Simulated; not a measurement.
Crystal: ThAs.

```
Th As
1.0
     0.00000    2.98600    2.98600
     2.98600    0.00000    2.98600
     2.98600    2.98600    0.00000
Th As
1 1
Direct
  0.00000 0.00000 0.00000
  0.50000 0.50000 0.50000
```

* Program: an electronic-structure code
* Task: single point
* Functional: PBE
* Potentials or basis: all-electron LAPW, scalar-relativistic
* Cutoff: 189 eV (chosen from the basis error)
* Basis error allowed: 0.001 eV/atom
* k mesh: 8 × 8 × 8
* Occupations: fermi-dirac, width 0.05 eV
* Spin: no spin polarisation

On this cell: pressure 2.1 GPa; largest force zero by symmetry; band gap on the k mesh none (metal or under the smearing width).

The same run follows on a disturbed copy (atoms moved at random, drawn with an rms of 0.05 Å):

```
Th As
1.0
     0.00000    2.98600    2.98600
     2.98600    0.00000    2.98600
     2.98600    2.98600    0.00000
Th As
1 1
Direct
  0.00884 0.98963 0.01321
  0.49959 0.51753 0.48980
```

**Question.** What does the disturbed cell give?

**Answer.** The energy (extrapolated to zero smearing) moves by +25.6 meV/atom; pressure 2.5 GPa; largest force 0.903 eV/Å; band gap on the k mesh none (metal or under the smearing width).

Forces on the atoms (eV/Å):
```
Th   0.105 -0.782  0.439
As  -0.105  0.782 -0.439
```

Stress tensor (GPa, compression positive):
```
 2.13  0.04 -0.02
 0.04  3.04  0.18
-0.02  0.18  2.41
```

Caveats: spin-orbit coupling is left out, which moves the levels of the heavy elements.

Of two timed runs behind this (PBE single point; inputs of 2 atoms), the shorter needed 5 s of wall time and the longer 51 s, on 2 threads of AMD EPYC 7R13 (Zen 3). Launch command: `dft run input.yaml --threads 2 --pin off --max-ram 6144MiB --backend cpu --events-out ev --progress --plain --runs-dir out`. The hosts were shared, so the times are rough. The program was a development build.
